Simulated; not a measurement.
TaCuN2:

```
CELL_PARAMETERS angstrom
1.56800 0.90529 5.81267
-1.56800 0.90529 5.81267
0.00000 -1.81057 5.81267
ATOMIC_POSITIONS crystal
Ta 0.50000 0.50000 0.50000
Cu 0.00000 0.00000 0.00000
N 0.88100 0.88100 0.88100
N 0.11900 0.11900 0.11900
```

Base run:

| Quantity | Value |
| --- | --- |
| Program | unnamed code |
| Functional | LDA |
| Potentials or basis | all-electron LAPW, scalar-relativistic |
| Cutoff | 415 eV (chosen from the basis error) |
| Basis error allowed | 0.002 eV/atom |
| k mesh | 10 × 10 × 10 |
| Occupations | fermi-dirac, width 0.05 eV |
| Spin | no spin polarisation |

Its results: band gap on the k mesh 0.92 eV, indirect (least direct gap 1.37 eV); pressure 12.3 GPa; largest force 6.284 eV/Å.

**Question.** The run is repeated on the same cell with these changes: functional from LDA to PBEsol. What comes out?

**Answer.** Band gap on the k mesh 0.94 eV, indirect (least direct gap 1.38 eV); pressure 17.3 GPa; largest force 6.382 eV/Å.

PBEsol binds less tightly than LDA, so the same cell stands under more pressure.

Caveats: spin-orbit coupling is left out, which moves the levels of the heavy elements; forces of over 1 eV/Å show positions far from the minimum, so gaps and moduli don't describe the material at rest.

A k mesh can miss the band edges.

Wall time of the runs with 4 atoms in the input: PBEsol band structure, 35 s; LDA band structure, 44 s. They ran on 2 threads of Intel Xeon 6975P-C (Granite Rapids). Launch command: `dft run input.yaml --threads 2 --pin off --max-ram 6144MiB --backend cpu --events-out ev --progress --plain --runs-dir out`. Each time covers all that its run computed. The hosts were shared with other jobs. The program was a development build.
